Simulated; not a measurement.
A run of the program:

The input input.yaml:

```yaml
crystal:
  lattice:
    - [1.9998985427, 1.154641962, 3.1223286876]
    - [-1.9998985427, 1.154641962, 3.1223286876]
    - [0.0, -2.309283924, 3.1223286876]
  atoms:
    - { symbol: Bi, position: [0.007272, 0.007272, 0.007272] }
    - { symbol: O, position: [0.267728, 0.267728, 0.267728] }
kpoints:
  mp_grid: { grid: [8, 8, 8] }
  band_path:
    path:
      - [0.0, 0.0, 0.0]
      - [0.5, 0.0, 0.0]
      - [0.5, 0.2578354534, -0.2578354534]
    npoints: 6
scf:
  occupations: { method: fermi_dirac, width: 0.05 }
hamiltonian:
  xc: pbesol
  pseudopotentials: { kind: all_electron, datasets: crystal }
output:
  forces: true
  stress: true
  eigenvalues: true
```

Potentials or basis: all-electron PAW datasets made for the crystal.

Run with:

```console
$ dft run input.yaml --threads 1 --pin off --max-ram 3072MiB --backend cpu --events-out ev --progress --plain --runs-dir out
```

Hardware: 1 thread of Intel(R) Xeon(R) Processor @ 2.50GHz (Skylake/Cascade Lake), on a shared host.

Task: How long does it take, and how much memory?

Result: Wall time 43 s on 1 thread of Intel(R) Xeon(R) Processor @ 2.50GHz (Skylake/Cascade Lake), with other jobs on the host, peak memory 0.6 GiB. Counts: scf iterations 13, plane waves 471, k points 65, bands 19.
